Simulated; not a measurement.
Input of a run:

input.yaml

```yaml
crystal:
  lattice:
    - [0.0, 2.7342916492, 2.7342916492]
    - [2.7342916492, 0.0, 2.7342916492]
    - [2.7342916492, 2.7342916492, 0.0]
  atoms:
    - { symbol: Se, position: [0.5, 0.5, 0.5] }
    - { symbol: Mn, position: [0.0, 0.0, 0.0], spin: 4.0 }
hamiltonian:
  xc: pbesol
  pseudopotentials: { kind: paw }
magnetization:
  spin_polarized: true
  initial_magnetization: 4.0
  spin_locking: { lock_magnetization: hard }
kpoints:
  mp_grid: { grid: [7, 7, 7] }
scf:
  occupations: { method: fermi_dirac, width: 0.05 }
  lower_state_search: "off"
output:
  forces: true
  stress: true
  eigenvalues: true
```

Potentials or basis: built-in PAW.

Run with:

```sh
$ dft run input.yaml --threads 2 --pin off --max-ram 5632MiB --backend cpu --events-out ev --progress --plain --runs-dir out
```

(1) What does it give for the pressure?

Answers

(1) -11.3 GPa.

Caveat: the total moment is fixed, so each spin has its own Fermi level; a cell with one magnetic atom can't hold antiferromagnetic order, which such compounds often take; the PAW data sets come from PBE, with cores solved anew for the run's functional, which leaves a small shift of forces and pressure; the thresholds are loose for stress.

Cost: the PBEsol single point behind this (2 atoms in its input) needed 2.3 s of wall time on 2 threads of Arm Neoverse V1, with a peak memory of 0.32 GiB. The host was shared, and the program was a development build.
